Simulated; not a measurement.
CoPS3:

```
Co S P
1.0
     2.88521   -4.99643    0.00000
     2.88521    4.99643    0.00000
    -1.92947    0.00000    6.58267
Co S P
2 6 2
Direct
  0.66672 0.33328 0.50000
  0.33328 0.66672 0.50000
  0.92730 0.57261 0.28261
  0.42739 0.07270 0.71739
  0.71890 0.71890 0.71815
  0.28110 0.28110 0.28185
  0.57261 0.92730 0.28261
  0.07270 0.42739 0.71739
  0.94434 0.94434 0.33568
  0.05566 0.05566 0.66432
```

The cell is a database's computed one.

Alike in all runs: program unnamed; functional PBEsol; potentials or basis built-in PAW; cutoff 420 eV (not typed: the program's choice for these potentials); k mesh 6 × 6 × 4; occupations fermi-dirac, width 0.05 eV.

The same cell was started in several ways:

| start | free energy over the lowest (meV/atom) | net moment (μB) | site or absolute moments (μB) | gap |
| --- | --- | --- | --- | --- |
| collinear spin, antiferromagnetic start of up to 2 μB | 2.4 | 0.00 | Co +0.24, -0.24; S -0.00, +0.00; P +0.00 | none (metal or under the smearing width) |
| collinear spin, random start of up to 2.04 μB | 0.0 | -1.93 | Co -0.75; S -0.02; P -0.03 | none (metal or under the smearing width) |
| collinear spin, ferromagnetic start of up to 3.5 μB | 0.0 | 1.93 | Co +0.75; S +0.02; P +0.03 | none (metal or under the smearing width) |
| collinear spin, ferrimagnetic start of up to 2 μB | 0.0 | 1.93 | Co +0.75; S +0.02; P +0.03 | none (metal or under the smearing width) |
| no spin polarisation | 2.4 | - | - | none (metal or under the smearing width) |
| collinear spin, ferromagnetic start of up to 2 μB | 0.0 | 1.93 | Co +0.75; S +0.02; P +0.03 | none (metal or under the smearing width) |

The spin-polarised runs without a constraint all converged, yet they end up to 2 meV/atom apart: a converged run can sit in a state that isn't the lowest. Allowing spin polarisation gains 2 meV/atom. A still lower state may exist.

Caveats: the starting moments weren't kept (some runs).

Timing: 6 timed runs behind this (PBEsol single point; inputs of 10 atoms) took 8.9 s to 1.8 min of wall time each (median 47 s), on 4 threads of Arm Neoverse V1. Launch command: `dft run input.yaml --threads 4 --pin off --max-ram 11264MiB --backend cpu --events-out ev --progress --plain --runs-dir out`. The hosts were shared, so the times are rough. The program was a development build.
